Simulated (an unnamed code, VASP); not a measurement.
# Fe: VASP beside the unnamed code

The input INCAR:

```
SYSTEM = Fe
PREC = Accurate
ENCUT = 520
EDIFF = 1E-8
ISMEAR = -1
SIGMA = 0.08
LREAL = .FALSE.
LASPH = .TRUE.
NELM = 60
ALGO = Normal
ISIF = 2
LWAVE = .FALSE.
LCHARG = .FALSE.
GGA = PS
LEFG = .TRUE.
NBANDS = 15
```

KPOINTS

```
regular mesh
0
G
  17 17 10
  0 0 0
```

The input POSCAR:

```
Fe
1.0
    2.4661896480      0.0000000000      0.0000000000
   -1.2330948240      2.1357828857      0.0000000000
    0.0000000000      0.0000000000      3.8924920371
Fe
2
Direct
    0.3333333333      0.6666666667      0.2500000000
    0.6666666667      0.3333333333      0.7500000000
```

Input for the unnamed code:

```yaml
crystal:
  lattice:
    - [2.466189648, 0.0, 0.0]
    - [-1.233094824, 2.1357828857, 0.0]
    - [0.0, 0.0, 3.8924920371]
  atoms:
    - { symbol: Fe, position: [0.3333333333, 0.6666666667, 0.25] }
    - { symbol: Fe, position: [0.6666666667, 0.3333333333, 0.75] }
kpoints:
  mp_grid: { grid: [17, 17, 10] }
scf:
  occupations: { method: fermi_dirac, width: 0.08 }
hamiltonian:
  xc: pbesol
  pseudopotentials: { kind: paw }
output:
  forces: true
  stress: true
  eigenvalues: true
  efg: { contact_densities: true }
  write_density: true
  write_potential: true
  elf: true
  volumetric_format: npy
```

Change from the starting cell: volume scaled by 1.04, PAW files.

Alike in both runs: task electric field gradients; functional PBEsol; k mesh 17 × 17 × 10; occupations fermi-dirac, width 0.08 eV; no spin polarisation.

|  | VASP | unnamed code |
| --- | --- | --- |
| version | VASP 6.6.1 | unnamed code |
| potentials or method | VASP PAW PBE potentials, release 64 (Fe) | PAW with the unnamed code's default frozen-core files, scalar-relativistic |
| plane-wave cutoff (eV) | 520 | 420 |
| valence electrons in the cell | 16 | 32 |

|  | VASP | unnamed code | unnamed code less VASP |
| --- | --- | --- | --- |
| pressure (GPa) | -12.9 | -12.6 | +0.31 |
| largest component of the traceless stress (GPa) | 0.15 | 0.26 | +0.112 |
| Vzz of the field gradient on the site that differs most (V/Å²) | -7.6 | -4.3 | +3.30 |

The functional is the same, so the differences come from potentials, cutoffs and numerics. The two sets of potentials don't hold the same shells in valence.

Caveats: the PAW data sets were made with another functional, which shifts forces and pressure a little (VASP); the run has no spin polarisation. Spin polarisation is off, so any magnetic state and its effect on volume and gap are missing.

Cost of the runs:

|  | VASP | unnamed code |
| --- | --- | --- |
| wall time | not given | 3.9 s |
| run on | 1 core | 1 thread |
| processor | Intel Xeon Platinum 8124M (Skylake/Cascade Lake) | Intel Xeon 6975P-C (Granite Rapids) |
| launch command | `mpirun -np 1 vasp_std > vasp.out` | `dft run input.yaml --threads 1 --pin off --max-ram 3072MiB --backend cpu --events-out ev --progress --plain --runs-dir out` |

Each time is that of a single run on a shared host, so it is rough. A run may also have computed things that aren't shown. The unnamed code was a development build.
